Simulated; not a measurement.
# Orbital-resolved density of states of LuH₂

```xyz
3
Lattice="0.0000 2.5165 2.5165 2.5165 0.0000 2.5165 2.5165 2.5165 0.0000" Properties=species:S:1:pos:R:3 pbc="T T T"
Lu    0.0000    0.0000    0.0000
H     1.2583    1.2583    1.2583
H     3.7748    3.7748    3.7748
```

Atoms are numbered in the order listed.

The cell is COD entry 9009021, as deposited and not checked against the literature; nothing was relaxed.

Spin–orbit coupling is left out, though it moves levels of the heavy atoms by tenths of an eV or more.

These are results of DFT, PBE, all-electron LAPW, scalar-relativistic, not measurements.

Settings: a Γ-centred 8×8×8 k mesh, Fermi–Dirac smearing of 0.02 eV, basis error target 1 meV/atom, no spin polarisation.

States per eV for one atom of each kind, in 0.4 eV bins named by their centres, from the Fermi level, projected on a minimal set of Löwdin-orthogonalised atomic shells; orbitals are real harmonics on the Cartesian axes, equal curves share a column, and empty bins are left out, as is all above 3.1 eV, near the top of the computed bands.

Lu1 4f:

```
# E all fz3 fxz2=fyz2 fz(x2-y2) fxyz fx(x2-3y2)=fy(3x2-y2)
-7.1 0.01 0.00 0.00 0.00 0.00 0.00
-6.7 0.02 0.00 0.00 0.00 0.00 0.00
-6.3 0.04 0.01 0.01 0.00 0.00 0.01
-5.9 0.12 0.04 0.01 0.00 0.00 0.02
-5.5 3.74 0.48 0.18 0.00 2.30 0.30
-5.1 28.23 3.87 4.55 4.97 1.73 4.28
-4.7 1.59 0.43 0.17 0.02 0.24 0.28
-4.3 0.91 0.15 0.06 0.00 0.45 0.10
-3.9 0.19 0.01 0.00 0.00 0.17 0.00
-3.5 0.06 0.00 0.00 0.00 0.06 0.00
-3.1 0.03 0.00 0.00 0.00 0.03 0.00
-2.7 0.01 0.00 0.00 0.00 0.01 0.00
-2.3 0.01 0.00 0.00 0.00 0.01 0.00
```

Lu1 5d:

```
# E all dz2=dx2-y2 dxz=dyz=dxy
-8.3 0.01 0.00 0.00
-7.9 0.02 0.00 0.01
-7.5 0.04 0.00 0.01
-7.1 0.09 0.01 0.03
-6.7 0.21 0.01 0.06
-6.3 0.26 0.01 0.08
-5.9 0.28 0.01 0.09
-5.5 0.89 0.01 0.29
-5.1 0.06 0.01 0.01
-4.7 0.30 0.01 0.09
-4.3 0.63 0.02 0.20
-3.9 0.24 0.00 0.08
-3.5 0.12 0.00 0.04
-3.1 0.07 0.00 0.02
-2.7 0.04 0.00 0.01
-2.3 0.03 0.00 0.01
-1.9 0.13 0.06 0.00
-1.5 0.29 0.14 0.00
-1.1 0.58 0.28 0.01
-0.7 0.61 0.28 0.01
-0.3 0.61 0.28 0.02
0.1 0.55 0.23 0.03
0.5 0.54 0.21 0.04
0.9 0.50 0.17 0.05
1.3 0.47 0.12 0.08
1.7 1.12 0.17 0.26
2.1 1.17 0.29 0.20
2.5 1.49 0.51 0.16
2.9 0.93 0.25 0.14
```

Lu1 6s:

```
# E all
-9.1 0.03
-8.7 0.06
-8.3 0.08
-7.9 0.09
-7.5 0.10
-7.1 0.11
-6.7 0.12
-6.3 0.11
-5.9 0.08
-5.5 0.04
-5.1 0.02
-4.7 0.02
-4.3 0.02
-3.9 0.01
-1.9 0.01
-1.5 0.01
-1.1 0.01
-0.7 0.01
-0.3 0.01
0.1 0.01
0.5 0.01
0.9 0.01
1.3 0.01
1.7 0.01
2.1 0.05
2.5 0.13
2.9 0.05
```

H2 1s:

```
# E all
-9.1 0.01
-8.7 0.03
-8.3 0.04
-7.9 0.06
-7.5 0.08
-7.1 0.11
-6.7 0.16
-6.3 0.19
-5.9 0.21
-5.5 0.71
-5.1 0.03
-4.7 0.18
-4.3 0.57
-3.9 0.18
-3.5 0.07
-3.1 0.04
-2.7 0.03
-2.3 0.02
-1.9 0.01
-1.5 0.01
-1.1 0.01
-0.7 0.01
-0.3 0.01
0.1 0.01
2.1 0.01
2.5 0.02
2.9 0.02
```

Time and hardware: the run behind this (3 atoms in its input) took 5.6 s (wall time) on one thread of AMD EPYC 9R45 (Zen 5), with a peak memory of 0.32 GiB. Command: `dft run input.yaml --threads 1 --pin off --max-ram 4096MiB --backend cpu --events-out ev --progress --plain --runs-dir out`. The host was shared with other jobs. The program was a development build.
